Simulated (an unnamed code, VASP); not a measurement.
## Two plane-wave programs on Li2O

The input INCAR:

```
ALGO = Fast ; EDIFF = 1E-6
ENCUT = 520 ; GGA = PE
ISIF = 2 ; ISMEAR = 0
LASPH = True ; LCHARG = False
LREAL = False ; LWAVE = False
NBANDS = 13 ; NELM = 100
PREC = Accurate ; SIGMA = 0.1
```

File KPOINTS:

```
k-points
0
Gamma
  6 6 6
```

The input POSCAR:

```
Li2O
1.0
    1.9490891792      1.1253071623      3.1808916060
   -1.9490891792      1.1253071623      3.1808916060
    0.0000000000     -2.2506143245      3.1808916060
Li O
2 1
Direct
    0.7499250918      0.7499250918      0.7499250918
    0.2500749082      0.2500749082      0.2500749082
    0.0000000000      0.0000000000      0.0000000000
```

Input for the unnamed code:

```yaml
crystal:
  lattice:
    - [1.9490891792, 1.1253071623, 3.180891606]
    - [-1.9490891792, 1.1253071623, 3.180891606]
    - [0.0, -2.2506143245, 3.180891606]
  atoms:
    - { symbol: Li, position: [0.7499250918, 0.7499250918, 0.7499250918] }
    - { symbol: Li, position: [0.2500749082, 0.2500749082, 0.2500749082] }
    - { symbol: O, position: [0.0, 0.0, 0.0] }
basis:
  ecutwfc: 420
kpoints:
  mp_grid: { grid: [6, 6, 6] }
hamiltonian:
  xc: pbe
scf:
  occupations: { method: gaussian, width: 0.1 }
output:
  forces: true
  stress: true
  eigenvalues: true
```

Alike in both runs: task single point; functional PBE; k mesh 6 × 6 × 6; occupations gaussian, width 0.1 eV; no spin polarisation.

|  | VASP | unnamed code |
| --- | --- | --- |
| version | VASP 6.6.1 | unnamed code |
| potentials or method | VASP PAW PBE potentials, release 64 (Li_sv, O) | scalar-relativistic, plane waves, PAW |
| plane-wave cutoff (eV) | 520 | 420 |
| valence electrons in the cell | 12 | 12 |

```csv
,VASP,unnamed code,unnamed code less VASP
gap on the k mesh at the Fermi level (eV),2.29,2.28,-0.008
least direct gap on the mesh (eV),2.29,2.28,-0.008
```

The functional is the same, so the differences come from potentials, cutoffs and numerics.

Run times:

- unnamed code: 1.1 s of wall time on 1 thread (processor not recorded), started by `dft run input.yaml --threads 1 --pin off --max-ram 1331MiB --backend cpu --events-out ev --progress --plain --runs-dir out`.

Each run was timed once on a host shared with other jobs, which can slow it. A run may also have computed things that aren't shown. The unnamed code was a development build.
